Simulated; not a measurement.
OsSb2 (Pnnm) from a database structure, relaxed with r2SCAN in a plane-wave code. Space group Pnnm (No. 58), orthorhombic; a = 5.967 Å, b = 6.723 Å, c = 3.242 Å in the conventional setting, 21.68 Å³ an atom. Around Sb lie 3 Os at 2.65–2.67 Å and 3 Sb at 2.88–3.24 Å; around Os lie 6 Sb at 2.65–2.67 Å.

The axes x, y and z are those of this cell:
```
CELL_PARAMETERS angstrom
5.96715 0.00000 0.00000
0.00000 6.72284 0.00000
0.00000 0.00000 3.24233
ATOMIC_POSITIONS crystal
Sb 0.31809 0.85888 0.50000
Sb 0.68191 0.14112 0.50000
Sb 0.18191 0.35888 0.00000
Sb 0.81809 0.64112 0.00000
Os 0.50000 0.50000 0.50000
Os 0.00000 0.00000 0.00000
```

Unstrained: The PBE gap is indirect, 0.332 eV (R to Γ–Z (0.51 of the way from Γ)), below the direct gap of 0.771 eV at Γ–T (0.50 of the way from Γ). r2SCAN gives an indirect gap of 0.504 eV, from R to Γ–Z (0.50 of the way from Γ); the least direct gap is 0.955 eV at Γ–T (0.50 of the way from Γ). The HSE06 gap is indirect, 0.808 eV (R to Γ–Z (0.50 of the way from Γ)), below the direct gap of 1.357 eV at Γ–T (0.50 of the way from Γ). Meshes: PBE 4×4×8, r2SCAN 4×4×8, HSE06 4×2×4. Strains are changes of length per length. After each strain the atoms were relaxed again with r2SCAN in this cell and within any symmetry left, so distortions that break it or need a larger cell weren't tested; points keep the names that they have in the unstrained zone. (Simulation; spin polarisation is off.)

(1) Apply isotropic +3.95 % on every length. How far does the gap move, against the unstrained cell?

(2) Apply uniaxial +2.69 % along z, other directions held. How far does the gap move, against the unstrained cell?

(3) For epitaxial -5.21 % in the xy plane, how far does the free direction move, and what happens to the gap?

## Answers

(1) PBE: the gap goes from 0.332 to 0.176 eV (-0.156 eV); the edges go from R → Γ–Z (0.51) to R → (-1/2, -1/2, 0.299).

(2) PBE: the gap goes from 0.332 to 0.294 eV (-0.038 eV).

(3) The normal strain at zero normal stress is +4.65 %, 0.89 of the in-plane strain with the sign turned. PBE: the gap goes from 0.332 to 0.070 eV (-0.262 eV); the edges go from R → Γ–Z (0.51) to R → (-1/2, -1/2, 0.349); so small a gap is at the limit of these settings.

No spin-orbit coupling is included; it can move band edges with weight on the heavy atoms by tenths of an eV.

The meshes of the hybrids are coarse, so their gaps aren't converged to the digits shown.

Wall-clock times with 6 atoms in the input: PBE single point (4 runs), 5 to 7.1 s each; r2SCAN single point, 13 s; HSE06 single point, 1.7 min. They ran on 4 threads of Arm Neoverse V2. Launch command: `dft run input.yaml --threads 4 --pin off --max-ram 4608MiB --backend cpu --events-out ev --progress --plain --runs-dir out`. The times give a sense of scale, and aren't a controlled comparison. The hosts were shared with other jobs. The program was a development build.
